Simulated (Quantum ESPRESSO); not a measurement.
# AlCu under changes of volume

One of the cells (13.466 Å³/atom); the others are scaled copies at fixed shape and fractional positions:

```
CELL_PARAMETERS angstrom
2.99751 0.00000 0.00000
0.00000 2.99751 0.00000
0.00000 0.00000 2.99751
ATOMIC_POSITIONS crystal
Cu 0.50000 0.50000 0.50000
Al 0.00000 0.00000 0.00000
```

The cell comes from a database or a generator and needn't be the stable form of this composition.

```yaml
Program: Quantum ESPRESSO 7.5
Functional: r2SCAN
Potentials_or_basis: SG15 PBE 1.2
Cutoff: 1197 eV
Density_cutoff: 4789 eV
k_mesh: 7 × 7 × 7
Occupations: fermi-dirac, width 0.05 eV
Spin: no spin polarisation
```

```tsv
volume (Å³/atom)	energy over the lowest point (meV/atom)	pressure (GPa)
12.658	7.09	5.0
12.928	?	?
13.197	0.00	-0.7
13.466	3.04	-3.0
13.736	9.80	-5.1
14.005	19.86	-7.0
14.274	32.85	-8.6
```

**Question.** What does the run at 12.928 Å³/atom give?

**Answer.** Energy over the lowest point 1.17 meV/atom; pressure 2.0 GPa.

Worked out: A Birch-Murnaghan fit of order 3 (a polynomial in V^(-2/3)) to the other rows has its minimum at 13.13 Å³/atom with B0 = V·E''(V) = 125 GPa and B' = 4.8. It gives 1.17 meV/atom at 12.928 Å³/atom, against the run's 1.17, and -dE/dV = 2.0 GPa, against 2.0.

Energies are extrapolated to zero smearing.

Caveats: the potentials were made for another functional, which shifts forces and pressure.

Time and hardware: 7 timed runs behind this (r2SCAN single point; inputs of 2 atoms) took 89 s to 1.9 min of wall time each (median 98 s), on 2 MPI ranks of Intel Xeon 6975P-C (Granite Rapids). Launch command: `OMP_NUM_THREADS=1 mpirun -n 2 pw.x -nk 2 -in pw.in > pw.out`. The hosts were shared with other jobs, which can slow a run.
